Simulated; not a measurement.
**Cd2SeS: the effect of functional**

Crystal: Cd2SeS.

```xyz
4
Lattice="4.3261 0.0000 0.0000 -2.1631 3.7465 0.0000 0.0000 0.0000 7.0543" Properties=species:S:1:pos:R:3 pbc="T T T"
Cd    0.0000    2.4977    0.0680
Cd    0.0000    0.0000    3.4582
Se    0.0000    2.4977    4.4142
S     0.0000    0.0000    0.8633
```

The cell comes from a database or a generator and needn't be the stable form of this composition.

The cell isn't the ideal one: volume scaled by 1.02.

Alike in all runs:

| Property | Result |
| --- | --- |
| Program | unnamed code |
| Task | single point |
| Potentials or basis | all-electron LAPW, scalar-relativistic |
| Cutoff | 242 eV (chosen from the basis error) |
| Basis error allowed | 0.002 eV/atom |
| k mesh | 7 × 7 × 4 |
| Occupations | fermi-dirac, width 0.05 eV |
| Spin | no spin polarisation |

Task: One run gave: gap on the mesh 0.37 eV; pressure -5.5 GPa; largest force 0.03 eV/Å. Which functional did it use?
A. r2SCAN
B. PBEsol
C. LDA

Result: C.

| functional | gap on the mesh (eV) | pressure (GPa) | largest force (eV/Å) |
| --- | --- | --- | --- |
| LDA | 0.37 | -5.5 | 0.03 |
| PBEsol | 0.52 | -3.7 | 0.02 |
| r2SCAN | 1.11 | -2.6 | 0.02 |

Wall time of the runs with 4 atoms in the input: LDA single point, 50 s; PBEsol single point, 51 s; r2SCAN single point, 57 s. They ran on 2 threads of Intel Xeon at 2.5 GHz (Skylake/Cascade Lake). This isn't a like-for-like benchmark. The hosts were shared with other jobs. The program was a development build.
